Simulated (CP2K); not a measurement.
## SnS2 (Berndtite-2T) under changes of volume

One of the cells (22.432 Å³/atom); the others are scaled copies at fixed shape and fractional positions:

```xyz
3
Lattice="3.6390 0.0000 0.0000 -1.8195 3.1515 0.0000 0.0000 0.0000 5.8680" Properties=species:S:1:pos:R:3 pbc="T T T"
Sn    0.0000    0.0000    0.0000
S     1.8195    1.0505    4.4010
S     0.0000    2.1010    1.4670
```

```yaml
Program: CP2K 2026.2
Functional: PBEsol
Potentials_or_basis: POTENTIAL_UZH Sn GTH-PBE-q4, S GTH-PBE-q6; TZVP-MOLOPT-PBE-GTH basis
Density_cutoff: 6123 eV
k_mesh: 8 × 8 × 5
Occupations: fermi-dirac, width 0.05 eV
Spin: no spin polarisation
```

```tsv
volume (Å³/atom)	energy over the lowest point (meV/atom)	pressure (GPa)	gap on the mesh (eV)	largest force (eV/Å)
21.086	81.48	11.2	1.42	1.314
21.535	?	?	?	?
21.983	32.40	6.5	1.34	0.821
22.432	16.95	4.5	1.31	0.602
22.880	6.74	2.8	1.27	0.399
23.329	1.25	1.2	1.24	0.211
23.778	0.00	-0.3	1.20	0.037
```

Question: What does the run at 21.535 Å³/atom give?

Answer: Energy over the lowest point 53.70 meV/atom; pressure 8.7 GPa; gap on the mesh 1.38 eV; largest force 1.058 eV/Å.

Worked out: A Birch-Murnaghan fit of order 3 (a polynomial in V^(-2/3)) to the other rows has its minimum at 23.69 Å³/atom with B0 = V·E''(V) = 73 GPa and B' = 4.6 at fixed shape and positions, which overstates the stiffness. It gives 53.66 meV/atom at 21.535 Å³/atom, against the run's 53.70, and -dE/dV = 8.7 GPa, against 8.7. A straight line through the other rows of the gap, of slope -1.81 eV per unit of ln V, gives 1.38 eV, against the run's 1.38.

Energies are extrapolated to zero smearing.

Caveats: the potentials were made for another functional, which shifts forces and pressure; spin-orbit coupling is left out, which moves the levels of the heavy elements; an odd mesh through Γ misses points on the zone boundary, where band edges often lie; this functional lacks dispersion, which binds the layers, so the pressure and a relaxed spacing across them are unreliable; the basis of atomic orbitals isn't converged, which shifts pressures, moduli and gaps.

Cost: 7 timed runs behind this (PBEsol single point; inputs of 3 atoms) took 36 to 46 s of wall time each (median 43 s), on one thread of AMD EPYC 7571. Launch command: `OMP_NUM_THREADS=1 cp2k.psmp -i sns2_eos.inp -o sns2_eos.out`. The hosts were shared with other jobs, which can slow a run.
